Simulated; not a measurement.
AlGaN2 under changes of volume

One of the cells (10.917 Å³/atom); the others are scaled copies at fixed shape and fractional positions:

```
Ga Al N
1.0
     3.14528    0.00000    0.00000
    -1.57264    2.72389    0.00000
     0.00000    0.00000    5.09689
Ga Al N
1 1 2
Direct
  0.66667 0.33333 0.49717
  0.00000 0.00000 0.99926
  0.00000 0.00000 0.62816
  0.66667 0.33333 0.11180
```

The cell comes from a database or a generator and needn't be the stable form of this composition.

```yaml
Program: an electronic-structure code
Functional: r2SCAN
Potentials_or_basis: built-in PAW
Cutoff: "500 eV (not typed: the program's choice for these potentials)"
k_mesh: 10 × 10 × 5
Occupations: fermi-dirac, width 0.05 eV
Spin: no spin polarisation
```

```csv
volume (Å³/atom),energy over the lowest point (meV/atom),pressure (GPa),gap on the mesh (eV),largest force (eV/Å)
10.262,25.97,13.8,3.85,0.064
10.480,10.75,8.6,3.69,0.072
10.698,2.31,3.9,3.53,0.077
10.917,0.00,-0.4,3.37,0.081
11.135,3.22,-4.3,3.22,0.083
11.353,?,?,?,?
11.572,24.19,-10.9,2.93,0.083
```

Task: What does the run at 11.353 Å³/atom give?

Result: Energy over the lowest point 11.45 meV/atom; pressure -7.7 GPa; gap on the mesh 3.08 eV; largest force 0.083 eV/Å.

Worked out: A Birch-Murnaghan fit of order 3 (a polynomial in V^(-2/3)) to the other rows has its minimum at 10.89 Å³/atom with B0 = V·E''(V) = 205 GPa and B' = 4.1 at fixed shape and positions, which overstates the stiffness. It gives 11.42 meV/atom at 11.353 Å³/atom, against the run's 11.45, and -dE/dV = -7.7 GPa, against -7.7. A straight line through the other rows of the gap, of slope -7.68 eV per unit of ln V (its deformation potential), gives 3.07 eV, against the run's 3.08.

Energies are extrapolated to zero smearing.

Caveats: odd divisions of the mesh miss points on the zone boundary, where band edges often lie, so the gap on the mesh can be too wide; the PAW data sets come from PBE, with cores solved anew for the run's functional, which leaves a small shift of forces and pressure.

Spin-orbit coupling on Ga is left out.

Cost: 7 timed runs behind this (r2SCAN single point; inputs of 4 atoms) took 4.8 to 6.3 s of wall time each (median 5.5 s), on 2 threads of Arm Neoverse V2. Launch command: `dft run input.yaml --threads 2 --pin off --max-ram 5632MiB --backend cpu --events-out ev --progress --plain --runs-dir out`. The hosts were shared with other jobs. The program was a development build.
